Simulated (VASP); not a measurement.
Runs of VASP 6.6.1 on H4C. The structure is cubic, space group I-43m (No. 217). The conventional cell has a = 4.623 Å, b = 4.623 Å, c = 4.623 Å, α = 90.00°, β = 90.00°, γ = 90.00°. H (site symmetry 3m) is surrounded by 1 C at 1.09 Å. Around C (site symmetry -43m) lie 4 H at 1.09 Å. The cell comes from a database or a generator and needn't be the stable form of this composition.

```csv
task,cell,k mesh,cutoff (eV),smearing,gap on the mesh (eV),pressure (GPa),relaxed volume (Å³/atom),largest force (eV/Å)
single point,"I-43m, 9.88 Å³/atom",8 × 8 × 8,520,gaussian 0.02 eV,7.82,-0.1,-,0.03
single point,"I-43m, 12.19 Å³/atom",6 × 6 × 6,520,gaussian 0.1 eV,(b),0.4,-,0.24
relaxation of cell and atoms,relaxed,8 × 8 × 8,600,gaussian 0.02 eV,7.82,-0.2,9.82,-
single point,"I-43m, 9.88 Å³/atom",6 × 6 × 6,520,gaussian 0.02 eV,7.82,-0.1,-,0.03
relaxation of cell and atoms,relaxed,6 × 6 × 6,600,gaussian 0.02 eV,7.85,0.0,(a),-
```

Alike in all rows: level PBE+D3(BJ); potentials or basis VASP PAW PBE potentials, release 64 (H, C); no spin polarisation.

Fill in the values left out.

(a) 9.56; (b) 7.69.

Caveats: the volume moved by over 15 % at a fixed basis, so the end points are rough (some runs).

A k mesh can miss the band edges.

Wall-clock times with 5 atoms in the input: PBE+D3(BJ) single point (3 runs), 16 to 30 s each; PBE+D3(BJ) cell relaxation (2 runs), 44 s to 6.2 min each. They ran on one MPI rank of AMD EPYC 7R43 (Zen 3). Launch command: `mpirun -np 1 vasp_std > vasp.out`. Each time covers all that its run computed. The hosts were shared with other jobs, which can slow a run.
